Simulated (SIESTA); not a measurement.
## CuO (Tenorite) under changes of volume

One of the cells (10.163 Å³/atom); the others are scaled copies at fixed shape and fractional positions:

```xyz
4
Lattice="2.3447 -1.7134 0.0000 2.3447 1.7134 0.0000 -0.8606 0.0000 5.0594" Properties=species:S:1:pos:R:3 pbc="T T T"
Cu    0.7420   -0.8457    2.5297
Cu    1.1723    0.8457    0.0000
O     1.6421    0.2841    3.8133
O     2.0724   -0.2841    1.2836
```

```yaml
Program: SIESTA 5.4.2
Functional: LDA
Potentials_or_basis: PseudoDojo 0.4 standard (LDA files)
Basis: DZP (energy shift 0.003 Ry; two zetas on semicore shells)
Grid_cutoff: 800 Ry
Energy_shift: 0.003 Ry
k_mesh: 10 × 10 × 5
Occupations: fermi-dirac, width 0.05 eV
Spin: no spin polarisation
```

```tsv
volume (Å³/atom)	energy over the lowest point (meV/atom)	pressure (GPa)	largest force (eV/Å)
9.553	?	?	?
9.756	0.00	-0.6	0.879
9.959	3.29	-4.5	0.808
10.163	11.28	-8.0	0.754
10.366	23.48	-11.1	0.740
10.569	39.40	-13.9	0.733
10.772	58.56	-16.3	0.732
```

Question: What does the run at 9.553 Å³/atom give?

Answer: Energy over the lowest point 2.02 meV/atom; pressure 3.9 GPa; largest force 0.953 eV/Å.

Worked out: A Birch-Murnaghan fit of order 3 (a polynomial in V^(-2/3)) to the other rows has its minimum at 9.73 Å³/atom, just outside them, with B0 = V·E''(V) = 204 GPa and B' = 4.8 at fixed shape and positions, which overstates the stiffness. It gives 2.07 meV/atom at 9.553 Å³/atom, against the run's 2.02, and -dE/dV = 3.9 GPa, against 3.9.

Energies are extrapolated to zero smearing.

Caveats: short orbitals over semicore shells can move pressures by several GPa; the basis of atomic orbitals isn't converged, which shifts pressures, moduli and gaps; the run has no spin polarisation.

Time and hardware: 7 timed runs behind this (LDA single point; inputs of 4 atoms) took 52 to 61 s of wall time each (median 57 s), on one thread of Arm Neoverse V1. Launch command of the longest: `siesta < CuO.fdf > CuO.out 2>&1`. The hosts were shared with other jobs, which can slow a run.
